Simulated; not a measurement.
La on a Zn site in ZnS

All numbers are calculated (PBE, collinear spin where a state has unpaired electrons to hold, no spin-orbit coupling; PAW set soft_2, 420 eV, k-mesh 2×2×2 shifted by half a step), not measured.

The relaxed host crystal (Kohn–Sham gap 2.02 eV over the whole zone):

```yaml
crystal:
  lattice:
    - [0.00000, 2.72118, 2.72118]
    - [2.72118, 0.00000, 2.72118]
    - [2.72118, 2.72118, 0.00000]
  atoms:
    - { symbol: Zn, position: [0.00000, 0.00000, 0.00000] }
    - { symbol: S, position: [0.25000, 0.25000, 0.25000] }
```

Supercell of 32 atoms, rows of the matrix [[-1,-1,3],[-1,-1,-1],[3,-1,-1]] times the cell vectors; La on a Zn site at (0.000, 0.000, 0.000) in fractions of the cell above. Atoms are relaxed at the host's cell; charged cells sit in a uniform background.

Problem. How does the lattice relax around the defect, and where do the electrons go?

Solution. Distances from the La atom (Å), by shell of the perfect crystal:

```csv
shell,perfect crystal,charge +1,charge 0
4 S,2.36,2.71,2.72
```

```csv
charge,moment of the cell (μB),moment on La (μB),4f electrons on La,gap of the cell on the mesh (eV),carriers
+1,0.00,0.00,–,3.17,none in the bands
0,0.86,0.16,0.4,0.03,in a band of the host or near its edge
```

On this mesh the host's own supercell has a gap of 3.59 eV.

At charge 0 a carrier lies in a band of the host or at its edge (levels aligned by the semicore states), so it isn't shown to be bound to the defect (semilocal functionals spread carriers too far and can miss a bound one), and no level is taken from that state.

No formation energy is given, since the neutral cell holds a carrier in a band.

Caveats: semilocal functionals make gaps too small, which shifts levels too; small supercell, so energies and levels can be off by tenths of an eV; the atoms kept the symmetry of the start, so a distorted state could lie lower.

Cost: 6 of the runs behind this needed 0.8 to 82 s of wall time each (median 6.6 s), on 8 threads of Arm Neoverse V1. Of these: PBE cell relaxation (2 atoms), 1.6 s; PBE phonon run, 6.2 s; PBE single point (32 atoms), 7 s; PBE relaxation (2 runs, 32 atoms), 24 to 82 s each. Launch command: `dft run input.yaml --threads 8 --pin off --max-ram 16384MiB --backend cpu --events-out ev --progress --plain --runs-dir out`. This isn't a like-for-like benchmark. The machines were shared, and the program was a development build.
